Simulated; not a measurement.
# LiPdH under pressure: fit and missing row

LiPdH, P4/mmm, a = 2.795 Å, c = 3.972 Å. The structure is a Materials Project entry; whether it is the stable form wasn't checked. The program: PBE, PAW, 420 eV, Γ-centred 16×16×12 mesh on 3 atoms, Gaussian smearing 0.10 eV; no spin polarisation. Cell and atoms are relaxed at each pressure, and no other structure is tried, so the rows at high pressure may lie past a change of phase.

| V (Å³/atom) | P (GPa) |
| --- | --- |
| 6.498 | 90.01 |
| 7.352 | 50.00 |
| 8.293 | 24.99 |
| ? | 12.00 |
| 9.834 | 3.97 |
| 10.200 | 1.03 |
| 10.340 | 0.00 |
| 10.487 | -1.01 |

Problem. Take V0 = 10.340 Å³/atom, fit the third-order Birch–Murnaghan form to the other rows, and predict the missing volume.

Solution. With the Eulerian strain f = ½[(V0/V)^(2/3) − 1] and y = P/[3f(1 + 2f)^(5/2)], the form is the line y = B0 + 1.5 B0 (B0′ − 4) f. Rows (f, y): 0.18150, 76.2; 0.12764, 74.0; 0.07922, 72.8; 0.01701, 71.6; 0.00456, 73.6; -0.00468, 73.6. Means f = 0.06754, y = 73.633; Σ(Δf)² = 0.02847, ΣΔfΔy = 0.4121; the slope is their ratio. y = 72.66 + 14.47 f GPa, so B0 = 72.7 GPa and B0′ = 4 + 2 × (14.47)/(3 × 72.66) = 4.13. P = 12.00 GPa is met at f = 0.04416 (y = 73.30), so V = V0 (1 + 2f)^(−3/2) = 9.107 Å³/atom. The run gave 9.087 Å³/atom, so the fit is 0.020 Å³/atom too high, within twice the rms miss on the fitted rows (0.012 Å³/atom).

The mesh isn't the same in all rows (16×16×12, 16×16×14).

Cost: 8 of the runs behind this (inputs of 3 atoms) took 27 to 45 s of wall time each (median 30 s), on one thread (processor not recorded). Of these: PBE cell relaxation, 45 s. Launch command of the longest: `dft run input.yaml --threads 1 --pin off --max-ram 1331MiB --backend cpu --events-out ev --progress --plain --runs-dir out`. The program was a development build.
